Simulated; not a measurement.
The cell is MgO2 (Pa-3) from a database structure; cell and atoms were relaxed with r2SCAN. The symmetry is Pa-3 (No. 205, cubic); conventional cell a = 4.834 Å, 9.41 Å³ an atom. Around Mg lie 6 O at 2.08 Å; around O lie 1 O at 1.49 Å and 3 Mg at 2.08 Å.

```xyz
12
Lattice="4.8340 0.0000 0.0000 0.0000 4.8340 0.0000 0.0000 0.0000 4.8340" Properties=species:S:1:pos:R:3 pbc="T T T"
Mg    0.0000    2.4170    2.4170
Mg    2.4170    2.4170    0.0000
Mg    2.4170    0.0000    2.4170
Mg    0.0000    0.0000    0.0000
O     1.9875    0.4295    4.4045
O     0.4295    4.4045    1.9875
O     4.4045    1.9875    0.4295
O     2.8464    2.8464    2.8464
O     1.9875    1.9875    1.9875
O     0.4295    2.8464    4.4045
O     4.4045    0.4295    2.8464
O     2.8464    4.4045    0.4295
```

The questions ask for values computed with an electronic-structure code on this geometry. Spin-unpolarised throughout; all numbers are computed.

**Question.** What gap does r2SCAN give, and where are the band edges?

**Answer.** r2SCAN gives an indirect gap of 4.69 eV, from Γ to k = (0.229, 0.234, 0.234); the least direct gap is 4.82 eV at Γ–X (0.80 of the way from Γ).

**Question.** What does HSE06 give for the gap (4×4×4 mesh)?

**Answer.** With HSE06 the valence top lies at Γ and the conduction bottom at k = (0.229, 0.234, 0.234), 6.35 eV higher; the smallest vertical gap, at Γ–X (0.80 of the way from Γ), is 6.49 eV. The gap differs by +1.66 eV from r2SCAN's.

**Question.** What does PBE0 give for the gap (4×4×4 mesh)?

**Answer.** PBE0 gives an indirect gap of 7.14 eV, from Γ to k = (0.229, 0.234, 0.234); the least direct gap is 7.27 eV at Γ–X (0.80 of the way from Γ). The gap differs by +2.45 eV from r2SCAN's.

**Question.** What do these levels agree on?

**Answer.** All these functionals give a gap of the same kind, indirect.

Where an edge lies off the special points, it is a point of the mesh or the k point where a search put PBE's edge or least direct gap, reused for the other functionals, whose own edges may lie a little apart.

Coordinates of k points refer to the reciprocal vectors of the primitive cell of the runs.

The meshes of the hybrids are coarse, so their gaps aren't converged to the digits shown.

PBE's own run along the path (4.03 eV) came before the search for the edges and missed one, so it isn't listed.

Wall time of the runs with 12 atoms in the input: r2SCAN single point, 2.2 s; PBE band structure, 2.3 s; r2SCAN relaxation, 5.5 s; PBE relaxation, 13 s; HSE06 single point, 39 s; PBE0 single point, 41 s. They ran on one NVIDIA H100 GPU, with 2 threads of AMD EPYC 7R13 (Zen 3). The times give a sense of scale, and aren't a controlled comparison. The hosts were shared, and the program was a development build.
